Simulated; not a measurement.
The system is B2W.

```
CELL_PARAMETERS angstrom
3.02000 0.00000 0.00000
-1.51000 2.61540 0.00000
0.00000 0.00000 3.05000
ATOMIC_POSITIONS crystal
W 0.00000 0.00000 0.00000
B 0.66667 0.33333 0.50000
B 0.33333 0.66667 0.50000
```

Base run:

```yaml
Program: an electronic-structure code
Functional: PBEsol
Potentials_or_basis: built-in PAW
Cutoff: 420 eV
Density_cutoff: 1680 eV
k_mesh: 7 × 7 × 7
Occupations: fermi-dirac, width 0.05 eV
Spin: spin-orbit coupling, no magnetisation
```

Its results: band gap on the k mesh none (metal or under the smearing width); pressure 28.8 GPa.

Question: The run is repeated on the same cell with these changes: occupations from fermi-dirac, width 0.05 eV to tetrahedron; dispersion from none to D3(BJ). What comes out?

Answer: Band gap on the k mesh none (metal or under the smearing width); pressure 20.7 GPa.

Caveats: the PAW data sets come from PBE, with cores solved anew for the run's functional, which leaves a small shift of forces and pressure; the pressure on the cell as given is tens of GPa (some runs); so large a pressure means that the cell lies far from this level's equilibrium, or that cutoff or potentials fall short (some runs); pairwise dispersion overbinds metals, which lowers pressure and volume (some runs).

Not every run made on this cell is shown here.

Wall time of the runs with 3 atoms in the input: PBEsol+D3(BJ) single point with spin-orbit coupling, 4 s; PBEsol band structure with spin-orbit coupling, 13 s. They ran on one thread of Intel Xeon at 2.3 GHz. Each time covers all that its run computed. The hosts were shared, and the program was a development build.
